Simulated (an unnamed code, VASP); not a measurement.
Two plane-wave programs on AlPt3

File INCAR:

```
  PREC = Accurate
  ENCUT = 520
  EDIFF = 1E-7
  ISMEAR = -1
  SIGMA = 0.05
  LREAL = False
  LASPH = True
  NELM = 60
  ALGO = Normal
  ISIF = 2
  LWAVE = False
  LCHARG = False
  GGA = PE
  NBANDS = 24
```

File KPOINTS:

```
regular mesh
0
Gamma
  7 7 7
```

File POSCAR:

```
AlPt3
1.0
    3.8638240289      0.0000000000      0.0000000000
    0.0000000000      3.8638240289      0.0000000000
    0.0000000000      0.0000000000      3.8638240289
Pt Al
3 1
Direct
    0.5000000000      0.0000000000      0.5000000000
    0.5000000000      0.5000000000      0.0000000000
    0.0000000000      0.5000000000      0.5000000000
    0.0000000000      0.0000000000      0.0000000000
```

The input input.yaml:

```yaml
crystal:
  lattice:
    - [3.8638240289, 0.0, 0.0]
    - [0.0, 3.8638240289, 0.0]
    - [0.0, 0.0, 3.8638240289]
  atoms:
    - { symbol: Pt, position: [0.5, 0.0, 0.5] }
    - { symbol: Pt, position: [0.5, 0.5, 0.0] }
    - { symbol: Pt, position: [0.0, 0.5, 0.5] }
    - { symbol: Al, position: [0.0, 0.0, 0.0] }
hamiltonian:
  xc: pbe
  pseudopotentials: { kind: paw }
kpoints:
  mp_grid: { grid: [7, 7, 7] }
scf:
  occupations: { method: fermi_dirac, width: 0.05 }
output:
  forces: true
  stress: true
  eigenvalues: true
  write_density: true
  write_potential: true
  elf: true
  volumetric_format: npy
```

Change from the starting cell: volume scaled by 0.98.

Alike in both runs: task single point; functional PBE; k mesh 7 × 7 × 7; occupations fermi-dirac, width 0.05 eV; no spin polarisation.

|  | VASP | unnamed code |
| --- | --- | --- |
| version | VASP 6.6.1 | unnamed code |
| potentials or method | VASP PAW PBE potentials, release 64 (Pt, Al) | unnamed-code PAW |
| plane-wave cutoff (eV) | 520 | 420 |
| valence electrons in the cell | 33 | 57 |

VASP gave:

- gap on the k mesh at the Fermi level (eV): none
- pressure (GPa): 10.3

Q: What did the unnamed code give for the same quantities?

A: gap on the k mesh at the Fermi level (eV): none; pressure (GPa): 10.7.

A gap of «none» marks a metal or a gap that the smearing closes. The two sets of potentials don't hold the same shells in valence.

The runs have no spin-orbit coupling, so splittings on Pt are missing.

Cost of the runs:

|  | VASP | unnamed code |
| --- | --- | --- |
| wall time | not given | 1.5 s |
| run on | 1 core | 2 threads |
| processor | Intel Xeon Platinum 8488C (Sapphire Rapids) | Arm Neoverse V2 |
| launch command | `mpirun -np 1 vasp_std > vasp.out` | `dft run input.yaml --threads 2 --pin off --max-ram 5120MiB --backend cpu --events-out ev --progress --plain --runs-dir out` |

Each time is that of a single run on a shared host, so it is rough. A time includes anything else that the run computed. The unnamed code was a development build. These times show the scale of the cost.
